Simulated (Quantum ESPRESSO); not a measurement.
# Be2C (Fm-3m) in Quantum ESPRESSO: further runs

The runs below take Be2C through dielectric tensor, with PBEsol.

Everything below comes from runs of Quantum ESPRESSO 7.5. Logs are shortened: lines on timing, memory, paths and dates and some standing lists are left out, and cuts for length are marked.

### Step 1. Starting point

The structure is cubic, space group Fm-3m (No. 225). Conventional cell: a = 4.330 Å, b = 4.330 Å, c = 4.330 Å, α = 90.00°, β = 90.00°, γ = 90.00°. Around C (site symmetry m-3m) lie 8 Be at 1.87 Å. Be (site symmetry -43m) is surrounded by 4 C at 1.87 Å.

### Step 2. Dielectric tensor, PBEsol

pw.in reads:

```
&CONTROL
  calculation = 'scf'
  prefix = 'pwscf'
  outdir = './tmp'
  pseudo_dir = './pseudo'
  tprnfor = .true.
  tstress = .true.
  disk_io = 'low'
/
&SYSTEM
  ibrav = 0
  A = 3.06177236
  nat = 3
  ntyp = 2
  ecutwfc = 88
  nbnd = 12
  occupations = 'smearing'
  smearing = 'fd'
  degauss = 0.00367493
/
&ELECTRONS
  conv_thr = 6d-10
  electron_maxstep = 120
  mixing_beta = 0.5
/
ATOMIC_SPECIES
C     12.0110 C.upf
Be     9.0122 Be.upf
CELL_PARAMETERS alat
   0.0000000000    0.7071067818    0.7071067818
   0.7071067818    0.0000000000    0.7071067818
   0.7071067818    0.7071067818    0.0000000000
ATOMIC_POSITIONS alat
C      0.0000000000    0.0000000000    0.0000000000
Be     1.0606601727    1.0606601727    1.0606601727
Be     0.3535533909    0.3535533909    0.3535533909
K_POINTS automatic
10 10 10 1 1 1
```

scf2.in reads:

```
&CONTROL
  calculation = 'scf'
  prefix = 'pwscf'
  outdir = './tmp'
  pseudo_dir = './pseudo'
  tprnfor = .true.
  tstress = .true.
  disk_io = 'low'
/
&SYSTEM
  ibrav = 0
  A = 3.06177236
  nat = 3
  ntyp = 2
  ecutwfc = 88
  nbnd = 12
  occupations = 'fixed'
/
&ELECTRONS
  conv_thr = 1d-13
  electron_maxstep = 120
  mixing_beta = 0.5
  startingpot = 'file'
  startingwfc = 'file'
/
ATOMIC_SPECIES
C     12.0110 C.upf
Be     9.0122 Be.upf
CELL_PARAMETERS alat
   0.0000000000    0.7071067818    0.7071067818
   0.7071067818    0.0000000000    0.7071067818
   0.7071067818    0.7071067818    0.0000000000
ATOMIC_POSITIONS alat
C      0.0000000000    0.0000000000    0.0000000000
Be     1.0606601727    1.0606601727    1.0606601727
Be     0.3535533909    0.3535533909    0.3535533909
K_POINTS automatic
10 10 10 1 1 1
```

ph.in reads:

```
dielectric of Be2C
&INPUTPH
  prefix = 'pwscf'
  outdir = './tmp'
  tr2_ph = 1d-18
  fildyn = 'dyn'
  niter_ph = 90
  alpha_mix(1) = 0.7
  epsil = .true.
  trans = .false.
  zeu = .true.
/
0.0000000000 0.0000000000 0.0000000000
```

Potentials or basis: PseudoDojo 0.4.1 SR PBEsol standard.

Started as:

```console
$ OMP_NUM_THREADS=1 pw.x -in pw.in > pw.out
$ OMP_NUM_THREADS=1 pw.x -in scf2.in > scf2.out
$ OMP_NUM_THREADS=1 ph.x -in ph.in > ph.out
```

pw.out:

```text
This program is part of the open-source Quantum ESPRESSO suite
     for quantum simulation of materials; please cite
[... 9 lines left out ...]
     --------------------
     sticks:   dense  smooth     PW     G-vecs:    dense   smooth      PW
     Sum         817     817    253                15353    15353    2733

     Using Slab Decomposition

     bravais-lattice index     =            0
     lattice parameter (alat)  =       5.7859  a.u.
     unit-cell volume          =     136.9621 (a.u.)^3
     number of atoms/cell      =            3
     number of atomic types    =            2
     number of electrons       =        12.00
     number of Kohn-Sham states=           12
     kinetic-energy cutoff     =      88.0000  Ry
     charge density cutoff     =     352.0000  Ry
     scf convergence threshold =      6.0E-10
     mixing beta               =       0.5000
     number of iterations used =            8  plain     mixing
     Exchange-correlation= PBESOL
                           (   1   4  10   8   0   0   0)

     celldm(1)=   5.785911  celldm(2)=   0.000000  celldm(3)=   0.000000
     celldm(4)=   0.000000  celldm(5)=   0.000000  celldm(6)=   0.000000

[... 8 lines left out ...]
               b(3) = (  0.707107  0.707107 -0.707107 )

     PseudoPot. # 1 for C  read from file:
     C.upf
     Pseudo is Norm-conserving + core correction, Zval =  4.0
     Generated using ONCVPSP code by D. R. Hamann
     Using radial grid of 1248 points,  4 beta functions with:
                l(1) =   0
                l(2) =   0
                l(3) =   1
                l(4) =   1

     PseudoPot. # 2 for Be read from file:
     Be.upf
     Pseudo is Norm-conserving, Zval =  4.0
     Generated using ONCVPSP code by D. R. Hamann
     Using radial grid of 1358 points,  4 beta functions with:
                l(1) =   0
                l(2) =   0
                l(3) =   1
                l(4) =   1

     atomic species   valence    mass     pseudopotential
     C                 4.00    12.01100     C ( 1.00)
     Be                4.00     9.01220     Be( 1.00)

     48 Sym. Ops., with inversion, found

   Cartesian axes

     site n.     atom                  positions (alat units)
         1        C      tau(   1) = (   0.0000000   0.0000000   0.0000000  )
         2        Be     tau(   2) = (   1.0606602   1.0606602   1.0606602  )
         3        Be     tau(   3) = (   0.3535534   0.3535534   0.3535534  )

     number of k points=   110  Fermi-Dirac smearing, width (Ry)=  0.0037

     Number of k-points >= 100: set verbosity='high' to print them.

     Dense  grid:    15353 G-vectors     FFT dimensions: (  36,  36,  36)

     Initial potential from superposition of free atoms

     starting charge      11.9996, renormalised to      12.0000
     Starting wfcs are    8 randomized atomic wfcs +    4 random wfcs

     Self-consistent Calculation

     iteration #  1     ecut=    88.00 Ry     beta= 0.50
     Davidson diagonalization with overlap
     ethr =  1.00E-02,  avg # of iterations =  5.9

     total energy              =     -67.54173666 Ry
     estimated scf accuracy    <       0.24311025 Ry

     iteration #  2     ecut=    88.00 Ry     beta= 0.50
     Davidson diagonalization with overlap
     ethr =  2.03E-03,  avg # of iterations =  1.6

     total energy              =     -67.59832601 Ry
     estimated scf accuracy    <       0.01552728 Ry

     iteration #  3     ecut=    88.00 Ry     beta= 0.50
     Davidson diagonalization with overlap
     ethr =  1.29E-04,  avg # of iterations =  2.4

     total energy              =     -67.60000465 Ry
     estimated scf accuracy    <       0.00201702 Ry

     iteration #  4     ecut=    88.00 Ry     beta= 0.50
     Davidson diagonalization with overlap
     ethr =  1.68E-05,  avg # of iterations =  2.5

     total energy              =     -67.60006368 Ry
     estimated scf accuracy    <       0.00005401 Ry

     iteration #  5     ecut=    88.00 Ry     beta= 0.50
     Davidson diagonalization with overlap
     ethr =  4.50E-07,  avg # of iterations =  3.2

     total energy              =     -67.60007283 Ry
     estimated scf accuracy    <       0.00000141 Ry

     iteration #  6     ecut=    88.00 Ry     beta= 0.50
     Davidson diagonalization with overlap
     ethr =  1.17E-08,  avg # of iterations =  2.0

     total energy              =     -67.60007308 Ry
     estimated scf accuracy    <       0.00000005 Ry

     iteration #  7     ecut=    88.00 Ry     beta= 0.50
     Davidson diagonalization with overlap
     ethr =  4.23E-10,  avg # of iterations =  2.0

     total energy              =     -67.60007309 Ry
     estimated scf accuracy    <          9.8E-09 Ry

     iteration #  8     ecut=    88.00 Ry     beta= 0.50
     Davidson diagonalization with overlap
     ethr =  8.19E-11,  avg # of iterations =  1.3

     End of self-consistent calculation

     Number of k-points >= 100: set verbosity='high' to print the bands.

     the Fermi energy is    10.6543 ev

!    total energy              =     -67.60007309 Ry
     estimated scf accuracy    <          4.3E-11 Ry
     smearing contrib. (-TS)   =      -0.00000000 Ry
     internal energy E=F+TS    =     -67.60007309 Ry

     The total energy is F=E-TS. E is the sum of the following terms:
     one-electron contribution =     -25.80638252 Ry
     hartree contribution      =       9.58944185 Ry
     xc contribution           =     -13.95347089 Ry
     ewald contribution        =     -37.42966153 Ry

     convergence has been achieved in   8 iterations

     Forces acting on atoms (cartesian axes, Ry/au):

     atom    1 type  1   force =     0.00000000   -0.00000000   -0.00000000
     atom    2 type  2   force =    -0.00000000   -0.00000000    0.00000000
     atom    3 type  2   force =     0.00000000    0.00000000   -0.00000000

     Total force =     0.000000     Total SCF correction =     0.000000

     Computing stress (Cartesian axis) and pressure

          total   stress  (Ry/bohr**3)                   (kbar)     P=      -19.86
  -0.00013502  -0.00000000  -0.00000000          -19.86       -0.00       -0.00
  -0.00000000  -0.00013502  -0.00000000           -0.00      -19.86       -0.00
  -0.00000000  -0.00000000  -0.00013502           -0.00       -0.00      -19.86

=------------------------------------------------------------------------------=
   JOB DONE.
=------------------------------------------------------------------------------=
```

Run time: 5.4 min. Hardware: 1 thread of AMD EPYC 7R43 (Zen 3), shared host; peak memory 0.08 GiB.

What came out:

```
Free energy                             : -919.7458 eV
Pressure                                : -2.0 GPa
Electronic dielectric tensor (diagonal) : 7.00
Born charges (mean of the diagonal)     : C -3.08; Be +1.54 e
```

Electronic dielectric tensor:
```
7.00 0.00 0.00
0.00 7.00 0.00
0.00 0.00 7.00
```

Born effective charge tensors (e):
atom 1, C
```
-3.08  0.00  0.00
 0.00 -3.08  0.00
 0.00  0.00 -3.08
```
atom 2, Be
```
1.54 0.00 0.00
0.00 1.54 0.00
0.00 0.00 1.54
```
atom 3, Be
```
1.54 0.00 0.00
0.00 1.54 0.00
0.00 0.00 1.54
```

### Step 3. Dielectric tensor, PBEsol

pw.in: that of step 2 with these lines changed.

```diff
@@ -37,2 +37,2 @@
 K_POINTS automatic
-10 10 10 1 1 1
+12 12 12 1 1 1
```

scf2.in: that of step 2 with these lines changed.

```diff
@@ -37,2 +37,2 @@
 K_POINTS automatic
-10 10 10 1 1 1
+12 12 12 1 1 1
```

ph.in is that of step 2.

Potentials or basis: PseudoDojo 0.4.1 SR PBEsol standard.

Started as:

```console
$ OMP_NUM_THREADS=1 pw.x -in pw.in > pw.out
$ OMP_NUM_THREADS=1 pw.x -in scf2.in > scf2.out
$ OMP_NUM_THREADS=1 ph.x -in ph.in > ph.out
```

pw.out:

```text
This program is part of the open-source Quantum ESPRESSO suite
     for quantum simulation of materials; please cite
         "P. Giannozzi et al., J. Phys.:Condens. Matter 21 395502 (2009);
         "P. Giannozzi et al., J. Phys.:Condens. Matter 29 465901 (2017);
         "P. Giannozzi et al., J. Chem. Phys. 152 154105 (2020);
     in publications or presentations arising from this work. More details at

     Message from routine setup:
     using ibrav=0 with symmetry is DISCOURAGED, use correct ibrav instead

     G-vector sticks info
     --------------------
     sticks:   dense  smooth     PW     G-vecs:    dense   smooth      PW
     Sum         817     817    253                15353    15353    2733

     Using Slab Decomposition

     bravais-lattice index     =            0
     lattice parameter (alat)  =       5.7859  a.u.
     unit-cell volume          =     136.9621 (a.u.)^3
     number of atoms/cell      =            3
     number of atomic types    =            2
     number of electrons       =        12.00
     number of Kohn-Sham states=           12
     kinetic-energy cutoff     =      88.0000  Ry
     charge density cutoff     =     352.0000  Ry
     scf convergence threshold =      6.0E-10
     mixing beta               =       0.5000
     number of iterations used =            8  plain     mixing
     Exchange-correlation= PBESOL
                           (   1   4  10   8   0   0   0)

     celldm(1)=   5.785911  celldm(2)=   0.000000  celldm(3)=   0.000000
     celldm(4)=   0.000000  celldm(5)=   0.000000  celldm(6)=   0.000000

     crystal axes: (cart. coord. in units of alat)
[... 36 lines left out ...]

     site n.     atom                  positions (alat units)
         1        C      tau(   1) = (   0.0000000   0.0000000   0.0000000  )
         2        Be     tau(   2) = (   1.0606602   1.0606602   1.0606602  )
         3        Be     tau(   3) = (   0.3535534   0.3535534   0.3535534  )

     number of k points=   182  Fermi-Dirac smearing, width (Ry)=  0.0037

     Number of k-points >= 100: set verbosity='high' to print them.

     Dense  grid:    15353 G-vectors     FFT dimensions: (  36,  36,  36)

     Initial potential from superposition of free atoms

     starting charge      11.9996, renormalised to      12.0000
     Starting wfcs are    8 randomized atomic wfcs +    4 random wfcs

     Self-consistent Calculation

     iteration #  1     ecut=    88.00 Ry     beta= 0.50
     Davidson diagonalization with overlap
     ethr =  1.00E-02,  avg # of iterations =  5.9

     total energy              =     -67.54178293 Ry
     estimated scf accuracy    <       0.24303517 Ry
[... 43 lines left out ...]
     iteration #  8     ecut=    88.00 Ry     beta= 0.50
     Davidson diagonalization with overlap
     ethr =  7.94E-11,  avg # of iterations =  1.2

     End of self-consistent calculation

     Number of k-points >= 100: set verbosity='high' to print the bands.

     the Fermi energy is    10.6427 ev

!    total energy              =     -67.60007316 Ry
     estimated scf accuracy    <          4.8E-11 Ry
     smearing contrib. (-TS)   =      -0.00000000 Ry
     internal energy E=F+TS    =     -67.60007315 Ry

     The total energy is F=E-TS. E is the sum of the following terms:
     one-electron contribution =     -25.80638264 Ry
     hartree contribution      =       9.58944183 Ry
     xc contribution           =     -13.95347081 Ry
     ewald contribution        =     -37.42966153 Ry

     convergence has been achieved in   8 iterations

     Forces acting on atoms (cartesian axes, Ry/au):

     atom    1 type  1   force =     0.00000000    0.00000000    0.00000000
     atom    2 type  2   force =     0.00000000    0.00000000   -0.00000000
     atom    3 type  2   force =    -0.00000000   -0.00000000    0.00000000

     Total force =     0.000000     Total SCF correction =     0.000000

     Computing stress (Cartesian axis) and pressure

          total   stress  (Ry/bohr**3)                   (kbar)     P=      -19.86
  -0.00013501   0.00000000   0.00000000          -19.86        0.00        0.00
   0.00000000  -0.00013501   0.00000000            0.00      -19.86        0.00
   0.00000000   0.00000000  -0.00013501            0.00        0.00      -19.86

=------------------------------------------------------------------------------=
   JOB DONE.
=------------------------------------------------------------------------------=
```

scf2.out:

```text
This program is part of the open-source Quantum ESPRESSO suite
     for quantum simulation of materials; please cite
         "P. Giannozzi et al., J. Phys.:Condens. Matter 21 395502 (2009);
         "P. Giannozzi et al., J. Phys.:Condens. Matter 29 465901 (2017);
         "P. Giannozzi et al., J. Chem. Phys. 152 154105 (2020);
[... 138 lines left out ...]
  -0.00000000  -0.00013498  -0.00000000           -0.00      -19.86       -0.00
  -0.00000000  -0.00000000  -0.00013498           -0.00       -0.00      -19.86

=------------------------------------------------------------------------------=
   JOB DONE.
=------------------------------------------------------------------------------=
```

ph.out:

```text
This program is part of the open-source Quantum ESPRESSO suite
     for quantum simulation of materials; please cite
         "P. Giannozzi et al., J. Phys.:Condens. Matter 21 395502 (2009);
         "P. Giannozzi et al., J. Phys.:Condens. Matter 29 465901 (2017);
         "P. Giannozzi et al., J. Chem. Phys. 152 154105 (2020);
     in publications or presentations arising from this work. More details at

     IMPORTANT: XC functional enforced from input :
[... 162 lines left out ...]
      E*z (        0.00000       -0.00000        1.53786 )

     INITIALIZATION:

     DIELECTRIC CONSTANT AND EFFECTIVE CHARGES:

      Additional routines

=------------------------------------------------------------------------------=
   JOB DONE.
=------------------------------------------------------------------------------=
```

Run time: 7.5 min. Hardware: 1 thread of AMD EPYC 7R43 (Zen 3), shared host; peak memory 0.1 GiB.

What came out:

* Free energy: -919.7459 eV
* Pressure: -2.0 GPa
* Electronic dielectric tensor (diagonal): 7.00
* Born charges (mean of the diagonal): C -3.08; Be +1.54 e

Electronic dielectric tensor:
```
7.00 0.00 0.00
0.00 7.00 0.00
0.00 0.00 7.00
```

Born effective charge tensors (e):
atom 1, C
```
-3.08  0.00  0.00
 0.00 -3.08  0.00
 0.00  0.00 -3.08
```
atom 2, Be
```
1.54 0.00 0.00
0.00 1.54 0.00
0.00 0.00 1.54
```
atom 3, Be
```
1.54 0.00 0.00
0.00 1.54 0.00
0.00 0.00 1.54
```

(Part 1 of 2 ends here.)
